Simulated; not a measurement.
**TiAu under changes of volume**

One of the cells (17.228 Å³/atom); the others are scaled copies at fixed shape and fractional positions:

```
CELL_PARAMETERS angstrom
3.25400 0.00000 0.00000
0.00000 3.25400 0.00000
0.00000 0.00000 3.25400
ATOMIC_POSITIONS crystal
Au 0.00000 0.00000 0.00000
Ti 0.50000 0.50000 0.50000
```

Measurements of this composition are mostly on another form, of space group No. 51.

| Item | Value |
| --- | --- |
| Program | unnamed code |
| Functional | r2SCAN |
| Potentials or basis | all-electron LAPW, scalar-relativistic |
| Cutoff | 245 eV (chosen from the basis error) |
| Basis error allowed | 0.001 eV/atom |
| k mesh | 8 × 8 × 8 |
| Occupations | fermi-dirac, width 0.05 eV |
| Spin | no spin polarisation |

```csv
volume (Å³/atom),energy over the lowest point (meV/atom),pressure (GPa)
16.194,20.77,8.8
16.538,?,?
16.883,0.00,1.4
17.228,0.68,-1.8
17.572,7.68,-4.5
17.917,20.32,-7.0
18.261,37.98,-9.2
```

Task: What does the run at 16.538 Å³/atom give?

Result: Energy over the lowest point 6.41 meV/atom; pressure 4.9 GPa.

Worked out: A Birch-Murnaghan fit of order 3 (a polynomial in V^(-2/3)) to the other rows has its minimum at 17.02 Å³/atom with B0 = V·E''(V) = 155 GPa and B' = 4.6. It gives 6.43 meV/atom at 16.538 Å³/atom, against the run's 6.41, and -dE/dV = 4.8 GPa, against 4.9.

Energies are extrapolated to zero smearing.

Cost: 7 timed runs behind this (r2SCAN single point; inputs of 2 atoms) took 33 to 39 s of wall time each (median 35 s), on one thread of Intel Xeon at 2.5 GHz (Skylake/Cascade Lake). Launch command: `dft run input.yaml --threads 1 --pin off --max-ram 3072MiB --backend cpu --events-out ev --progress --plain --runs-dir out`. The hosts were shared, so the times are rough. The program was a development build.
